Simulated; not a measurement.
**Sensitivity of the gradients in NaZnF3 to the input**

Cell: a computed structure from the Materials Project (it need not be an observed phase), taken as it stands.

Space group Pnma (No. 62); a = 5.5833, b = 7.7017, c = 5.3505 Å.

| site | Wyckoff | site symmetry | x | y | z |
| --- | --- | --- | --- | --- | --- |
| Na | 4c | .m. | 0.9375 | 0.7500 | 0.0189 |
| Zn | 4b | -1 | 0.0000 | 0.5000 | 0.5000 |
| F9 | 8d | 1 | 0.3014 | 0.4419 | 0.6941 |
| F17 | 4c | .m. | 0.4593 | 0.2500 | 0.1114 |

One atom of each set is listed.

Reference run. Level of theory: DFT, PBE, plane waves and PAW, scalar-relativistic, 420 eV cutoff, Γ-centred 4×3×4 k-points, Fermi–Dirac smearing 0.02 eV.

Problem. The input is changed as follows: `hamiltonian.xc`: pbe → pbesol. What happens to V_zz (10²¹ V/m²) and η?

Solution. 

```json
{"site": "Na", "V_zz reference": "-0.63", "η reference": "0.51", "V_zz changed": "-0.59", "η changed": "0.52"}
{"site": "Zn", "V_zz reference": "-0.46", "η reference": "0.99", "V_zz changed": "-0.47", "η changed": "0.97"}
{"site": "F9", "V_zz reference": "8.52", "η reference": "0.12", "V_zz changed": "8.68", "η changed": "0.12"}
{"site": "F17", "V_zz reference": "8.37", "η reference": "0.21", "V_zz changed": "8.53", "η changed": "0.21"}
```

The largest change of V_zz is on F17, from 8.37 to 8.53. In per cent, |V_zz| changes by -6 on Na, +2 on F (all sites that start above 0.5). SCF iterations: 7 and 8.

On the reference run: At this cell the PBE pressure is 6 GPa, so with PBE the cell would grow if it were relaxed. The entry's cell may itself be off.

Time and hardware: of two timed runs behind this (inputs of 20 atoms), the shorter needed 43 s of wall time and the longer 47 s, on one thread of Arm Neoverse V1. Launch command: `dft run input.yaml --threads 1 --pin off --max-ram 2560MiB --backend cpu --events-out ev --progress --plain --runs-dir out`. The hosts were shared, so the times are rough. The program was a development build.
